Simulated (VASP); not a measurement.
The system is VSe2.

```
V Se
1.0
     3.35500    0.00000    0.00000
    -1.67750    2.90552    0.00000
     0.00000    0.00000    6.13400
V Se
1 2
Direct
  0.00000 0.00000 0.00000
  0.33333 0.66667 0.25000
  0.66667 0.33333 0.75000
```

* Program: VASP 6.6.1
* Task: relaxation of cell and atoms
* Functional: PBEsol
* Dispersion: D3(BJ)
* Potentials or basis: VASP PAW PBE potentials, release 64 (V_sv, Se)
* Cutoff: 520 eV
* k mesh: 12 × 12 × 6
* Occupations: gaussian, width 0.02 eV
* Spin: collinear spin, ferromagnetic start
* Starting moments: [1.0, 0.0, 0.0] μB

At the start: pressure -4.9 GPa; volume 19.93 Å³/atom.

How do energy, volume and symmetry change on relaxing?

Over 20 steps the energy falls by 50.0 meV/atom and the volume is 17.46 Å³/atom (-12.4 %); space group P-3m1 (No. 164, to 0.05 Å); moment 0.31 μB per cell.

Step by step:
| step | energy change (eV) | largest force (eV/Å) | pressure (GPa) | volume (Å³) |
| --- | --- | --- | --- | --- |
| 1 | 0.0000 | 0.1751 | -4.85 | 59.79 |
| 2 | -0.0615 | 0.9988 | 3.24 | 54.72 |
| 3 | -0.0697 | 0.7750 | 0.87 | 55.94 |
| 4 | -0.1103 | 0.2489 | 0.25 | 54.78 |
| 5 | -0.1107 | 0.1963 | 0.21 | 54.67 |
| 6 | -0.1197 | 0.0934 | -0.74 | 54.77 |
| 7 | -0.1263 | 0.0993 | -2.42 | 54.95 |
| 8 | -0.1296 | 0.0776 | -2.26 | 54.77 |
| 9 | -0.1377 | 0.0099 | -1.74 | 54.22 |
| 10 | -0.1458 | 0.1236 | -0.59 | 53.12 |
| 11 | -0.1458 | 0.1306 | -0.50 | 53.05 |
| 12 | -0.1473 | 0.1136 | -0.34 | 52.89 |
| 13 | -0.1496 | 0.0613 | 0.16 | 52.41 |
| 14 | -0.1497 | 0.0466 | 0.32 | 52.28 |
| 15 | -0.1498 | 0.0063 | -0.03 | 52.38 |
| 16 | -0.1499 | 0.0003 | 0.02 | 52.37 |
| 17 | -0.1499 | 0.0012 | 0.01 | 52.37 |
| 18 | -0.1499 | 0.0007 | 0.00 | 52.37 |
| 19 | -0.1499 | 0.0001 | -0.01 | 52.38 |
| 20 | -0.1499 | 0.0018 | 0.00 | 52.38 |

Final structure:
```yaml
crystal:
  lattice:
    - [3.24434, 0.00000, 0.00000]
    - [-1.62217, 2.80968, 0.00000]
    - [0.00000, 0.00000, 5.74574]
  atoms:
    - { symbol: V, position: [0.00000, 0.00000, 0.00000] }
    - { symbol: Se, position: [0.33333, 0.66667, 0.27228] }
    - { symbol: Se, position: [0.66667, 0.33333, 0.72772] }
```

Caveat: the PAW data sets were made with another functional, which shifts forces and pressure a little; the volume moved by -12 % from the deposited cell, more than functionals usually miss.

The PBEsol+D3(BJ) cell relaxation behind this (3 atoms in its input) took 16 min of wall time on one MPI rank of Intel Xeon 6975P-C (Granite Rapids). Command: `mpirun -np 1 vasp_std > vasp.out`. The host was shared with other jobs, which can slow a run.
